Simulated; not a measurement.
Calculated field gradients at the nuclei for KAuCl4

The cell is a COD entry, its atoms then relaxed with PBE in this cell.

```xyz
24
Lattice="8.6190 0.0000 0.0000 0.0000 6.3500 0.0000 -1.2128 0.0000 12.1084" Properties=species:S:1:pos:R:3 pbc="T T T"
K     6.4076    2.8683    3.8476
K     1.6050    6.0433    2.2066
K     0.9985    3.4817    8.2608
K     5.8012    0.3067    9.9018
Au    0.0000    3.1750    0.0000
Au   -0.6064    0.0000    6.0542
Au    4.3095    3.1750    0.0000
Au    3.7031    0.0000    6.0542
Cl    7.4392    5.0721    0.5930
Cl    0.5734    1.8971    5.4612
Cl   -0.0331    1.2779   11.5154
Cl    6.8328    4.4529    6.6472
Cl    5.6688    1.5123    0.8599
Cl    2.3438    4.6873    5.1943
Cl    1.7374    4.8377   11.2485
Cl    5.0624    1.6627    6.9141
Cl    4.1601    4.1618    2.0837
Cl    3.8525    0.9868    3.9705
Cl    3.2460    2.1882   10.0247
Cl    3.5537    5.3632    8.1379
Cl    0.6232    2.8625    2.2083
Cl    7.3893    6.0375    3.8459
Cl    6.7829    3.4875    9.9001
Cl    0.0168    0.3125    8.2625
```

Atoms are numbered from 1 in the order listed; like atoms form one site, named after its first atom.

The numbers come from a DFT calculation (PBE, plane waves and PAW, scalar-relativistic, 420 eV cutoff, Γ-centred 4×5×3 k-points, Fermi–Dirac smearing 0.02 eV).

C_Q = eQV_zz/h, which is 24.18 MHz for Q = 1 b and V_zz = 10²¹ V/m²; η = (V_xx − V_yy)/V_zz. Directions are in the Cartesian axes of the cell vectors above, for the atom listed; none is given where the gradient is under 0.02 or η is above 0.95.

```tsv
site	first atom	first shell	V_zz (10²¹ V/m²)	η	direction of V_zz (x, y, z)
K	1	9 Cl at 3.14–3.56 Å; also 1 Cl at 4.06 Å	-0.77	0.34	0.79 0.38 0.48
Au5	5	4 Cl at 2.31–2.32 Å	-7.89	0.16	0.83 0.51 -0.20
Au7	7	4 Cl at 2.31 Å	-6.20	0.23	0.78 0.60 -0.20
Cl9	9	1 Au at 2.31 Å; also 1 K at 3.24 Å	29.2	0.04	-0.51 0.82 0.26
Cl13	13	1 Au at 2.31 Å	29.0	0.05	-0.59 0.72 -0.36
Cl17	17	1 Au at 2.31 Å; also 2 K at 3.14–3.18 Å	29.6	0.08	-0.06 0.43 0.90
Cl21	21	1 Au at 2.32 Å; also 3 K at 3.27–3.33 Å	28.7	0.06	0.26 -0.14 0.96
```

At Cl9, Cl13, Cl17 and Cl21 V_zz points along its bond to Au (within 1°) in each case.

Spin–orbit coupling is left out, which by the program's warning shifts gradients at and beside heavy atoms such as Au by some per cent, and by up to a factor of two.

Run time: the run behind this (24 atoms in its input) took 5.7 min of wall time on one thread of Arm Neoverse V2. The command was `dft run input.yaml --threads 1 --pin off --max-ram 3072MiB --backend cpu --events-out ev --progress --plain --runs-dir out`. The host was shared, so the time is rough. The program was a development build.
